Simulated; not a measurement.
Ba2BiSbO6, a database entry at a rescaled volume

```
CELL_PARAMETERS angstrom
6.00962 0.00000 0.00000
2.98863 5.21379 0.00000
2.98863 1.73168 4.91781
ATOMIC_POSITIONS crystal
O 0.23190 0.29840 0.72710
O 0.72710 0.23190 0.29840
O 0.29840 0.72710 0.23190
O 0.76810 0.70160 0.27290
O 0.27290 0.76810 0.70160
O 0.70160 0.27290 0.76810
Ba 0.25660 0.25660 0.25660
Ba 0.74340 0.74340 0.74340
Sb 0.50000 0.50000 0.50000
Bi 0.00000 0.00000 0.00000
```

Level: r2SCAN, no spin polarisation; 500 eV; 5×5×5 Γ-centred mesh; fermi-dirac occupations (width 0.1 eV); the program, fixed geometry.

Contacts: O–Sb at 2.01 Å: least valence density 0.77 e/Å³ and ELF 0.31 there. O–Bi at 2.27 Å: least valence density 0.49 e/Å³ and ELF 0.19 there. Ba–O at 2.82 Å: least valence density 0.18 e/Å³ and ELF 0.09 there, a closed-shell (ionic or weak) contact. These are pseudo-fields; inside the PAW spheres they differ from the all-electron ones.
Electronic structure: The gap on the k mesh is 2.19 eV; the mesh may miss the band edges, so the true gap of this level can be smaller.
Forces: The largest is on O3 (and as large on other atoms): 0.71 eV/Å, components (0.59, -0.15, 0.36). It makes 16° with the line to a nearest neighbour, Sb9 at 2.01 Å, pointing towards it.
Charges: Bader charges in e: Ba +1.59, Bi +2.04, Sb +2.96, O -1.36. In the mean Sb gives up most and O takes most.

Origin: a database entry at a rescaled volume. Caveats: an odd or shifted mesh can miss the band edges, so this level's true gap may be smaller; no spin-orbit coupling, which can shift this gap by tenths of an eV.

The run behind this (10 atoms in its input) took 1.7 min of wall time on one thread (processor not recorded). The program was a development build.
